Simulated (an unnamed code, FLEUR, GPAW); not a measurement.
**One calculation of MnPt, 3 ways**

```
Pt Mn
1.0
     2.83000    0.00000    0.00000
     0.00000    2.83000    0.00000
     0.00000    0.00000    3.66000
Pt Mn
1 1
Direct
  0.50000 0.50000 0.50000
  0.00000 0.00000 0.00000
```

Alike in all runs: task single point; functional PBEsol; k mesh 9 × 9 × 7; occupations fermi-dirac, width 0.05 eV; collinear spin, ferromagnetic start; no spin-orbit coupling. Pressure is positive in compression and, in plane waves, holds the error of the finite cutoff.

| program and potentials | plane-wave cutoff (eV) | notes | pressure (GPa) | net moment per atom (μB) |
| --- | --- | --- | --- | --- |
| unnamed code, all-electron LAPW, scalar-relativistic | - | - | -4.14 | 2.07 |
| FLEUR, all-electron, FLAPW | - | - | - | 2.07 |
| GPAW, PAW data sets generated for this functional | 600 | - | ? | ? |

**Question.** Estimate from the other rows what the run with GPAW, PAW data sets generated for this functional gave.

**Answer.** Pressure -3.70 GPa; net moment per atom 2.05 μB. The other rows, which needn't bracket it: pressure -4.14; net moment per atom 2.07.
